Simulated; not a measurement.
# MgTe: the effect of functional

The system is MgTe.

```
Te Mg
1.0
     4.54993    0.00000    0.00000
    -2.27497    3.94036    0.00000
     0.00000    0.00000    7.37854
Te Mg
2 2
Direct
  0.66667 0.33333 0.88500
  0.33333 0.66667 0.38500
  0.66667 0.33333 0.50000
  0.33333 0.66667 0.00000
```

The cell isn't the ideal one: volume scaled by 1.02.

Alike in all runs:

- Program: an electronic-structure code
- Task: single point
- Potentials or basis: built-in PAW
- k mesh: 7 × 7 × 4
- Occupations: fermi-dirac, width 0.05 eV
- Spin: no spin polarisation

```csv
functional,cutoff,gap on the mesh (eV),pressure (GPa),largest force (eV/Å)
PBEsol,420 eV (not typed: the program's choice for these potentials),2.34,0.4,0.21
r2SCAN,500 eV (not typed: the program's choice for these potentials),3.17,0.9,0.23
LDA,420 eV (not typed: the program's choice for these potentials),2.23,-0.8,0.21
PBE,420 eV (not typed: the program's choice for these potentials),?,?,?
```

Question: What does the run with functional PBE give?

Answer: gap on the mesh 2.47 eV; pressure 1.6 GPa; largest force 0.22 eV/Å.

Caveats: odd divisions of the mesh miss points on the zone boundary, where band edges often lie, so the gap on the mesh can be too wide; spin-orbit coupling is left out, which moves the levels of the heavy elements; the PAW data sets come from PBE, with cores solved anew for the run's functional, which leaves a small shift of forces and pressure (some runs).

A k mesh can miss the band edges.

Wall time of the runs with 4 atoms in the input: PBEsol single point, 7.8 s; PBE single point, 9.8 s; LDA single point, 10 s; r2SCAN single point, 14 s. They ran on one thread of Intel Xeon at 2.3 GHz. Launch command: `dft run input.yaml --threads 1 --pin off --max-ram 3584MiB --backend cpu --events-out ev --progress --plain --runs-dir out`. The times give a sense of scale, and aren't a controlled comparison. The hosts were shared, so the times are rough. The program was a development build.
